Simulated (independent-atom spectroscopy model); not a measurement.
**Microprobe k-ratios of Ag₂GeS₃**

Material: Ag₂GeS₃, density 4.824 g/cm³ (from a cell in the Crystallography Open Database). Simulated microprobe data: single-scattering Monte Carlo (8000 tracks, Dirac elastic cross sections, Joy-Luo stopping), k-ratios against notional pure-element standards, absorption on the way out, no fluorescence or Coster-Kronig feeding. H to Be give no line.

Beam 20 keV at normal incidence, take-off angle 40°.

| line | mass share (%) | k-ratio | k / mass fraction | escaping fraction | mean depth (nm) |
| --- | --- | --- | --- | --- | --- |
| Ag Lα | 56.1 | 0.471 | 0.84 | 0.73 | 550 |
| Ge Lα | 18.9 | 0.101 | 0.54 | 0.33 | 600 |
| S Kα | 25.0 | 0.217 | 0.87 | 0.68 | 570 |

Run: 0.94 s of CPU time on 1 thread of Intel(R) Xeon(R) Processor @ 2.60GHz (shared host), peak memory 0.87 GiB. The time includes the standards where they had not yet been cached.
